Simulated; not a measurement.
This input for LaC₂ was spoiled on purpose:

```yaml
crystal:
  lattice:
    - [-2.009779043, 2.4292217557, 2.7156005197]
    - [2.009779043, -2.4292217557, 2.7156005197]
    - [2.009779043, 2.4292217557, -2.7156005197]
  atoms:
    - { symbol: C, position: [0.6325326176, 0.5, 0.1325326176] }
    - { symbol: C, position: [0.3674673824, 0.5, 0.8674673824] }
    - { symbol: La, position: [0.0, 0.0, 0.0] }
basis:
  ecutwfc: 500
  ecutrho_ratio: 4
kpoints:
  mp_grid: { grid: [0, 12, 12] }
hamiltonian:
  xc: r2scan
scf:
  occupations: { method: gaussian, width: 0.05 }
  max_iter: 100
output:
  forces: true
  stress: true
```

Launched as:
```sh
dft run input.yaml --threads 2 --pin off --max-ram 3072MiB --backend cpu --events-out ev --progress --plain --runs-dir out
```

Question: What is wrong with it?

Answer: A k-mesh with a zero. Against the sound input: kpoints.mp_grid.grid: [12, 12, 12] → [0, 12, 12] (the cap on iterations is only a precaution).

What the program printed:

```
Error: invalid value for `kpoints.mp_grid.grid`: each dimension must be in 1..=255
```

The input was refused before any iteration. Cost: 0.2 s on 2 threads of Intel(R) Xeon(R) Platinum 8375C CPU @ 2.90GHz (Ice Lake), with other jobs on the host, peak memory 0.1 GiB. The run before the change (r²SCAN, 500 eV, 12×12×12 mesh) gave:

| run | P (GPa) | gap on the mesh (eV) | cell moment (μB) | largest force component (eV/Å) |
| --- | --- | --- | --- | --- |
| sound | 0.0 | metal | – | 0.001 |

The chain of runs began from a structure of the Materials Project database, expanded in volume; all values here are this work's own. Such entries can be computed or ordered models and not known phases.

Of that run: The cell is a metal with an odd number of electrons, and spin polarisation wasn't tried.
